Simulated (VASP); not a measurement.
Set up this calculation in VASP 6.6.1, as the native input.

```
Task                   : electric field gradients
Functional             : LDA
Potentials or basis    : VASP PAW LDA potentials, release 64 (Si, O)
Cutoff                 : 520 eV
k mesh                 : 5 × 5 × 4
Occupations            : gaussian, width 0.02 eV
Spin                   : no spin polarisation
Further INCAR settings : ALGO = Normal; EDIFF = 1e-08
```

The structure of SiO2 lies in POSCAR:

```
SiO2
1.0
    4.9165578074      0.0000000000      0.0000000000
   -2.4582789037      4.2578639604      0.0000000000
    0.0000000000      0.0000000000      5.4316252501
Si O
3 6
Direct
    0.4687982300      0.0000000000      0.6666666667
    0.5312017700      0.5312017700      0.0000000000
    0.0000000000      0.4687982300      0.3333333333
    0.7314397900      0.1445383600      0.4521804000
    0.8554616400      0.5869014300      0.1188470667
    0.4130985700      0.2685602100      0.7855137333
    0.2685602100      0.4130985700      0.2144862667
    0.5869014300      0.8554616400      0.8811529333
    0.1445383600      0.7314397900      0.5478196000
```

The cell comes from a database or a generator and needn't be the stable form of this composition.

These files were run (other wordings do the same):

INCAR

```
SYSTEM = SiO2
ALGO = Normal
EDIFF = 1E-8
ENCUT = 520
GGA = CA
ISIF = 2
ISMEAR = 0
LASPH = .TRUE.
LCHARG = .FALSE.
LEFG = .TRUE.
LREAL = .FALSE.
LWAVE = .FALSE.
NELM = 60
PREC = Accurate
SIGMA = 0.02
```

KPOINTS

```
k-points
0
G
  5 5 4
  0 0 0
```

Potentials or basis: VASP PAW LDA potentials, release 64 (Si, O).

Launch:

```bash
$ cat potpaw_LDA.64/Si/POTCAR potpaw_LDA.64/O/POTCAR > POTCAR
$ mpirun -np 1 vasp_std > vasp.out
```

Results of the run:

```json
{"Pressure": "-1.3 GPa", "Largest force": "0.034 eV/Å", "Band gap on the k mesh": "5.72 eV, indirect (least direct gap 6.03 eV)"}
```

Caveat: an odd mesh through Γ misses points on the zone boundary, where band edges often lie.

Run time: 50 s on 1 thread of Intel(R) Xeon(R) Platinum 8375C CPU @ 2.90GHz (Ice Lake), on a shared host, peak memory 0.2 GiB.
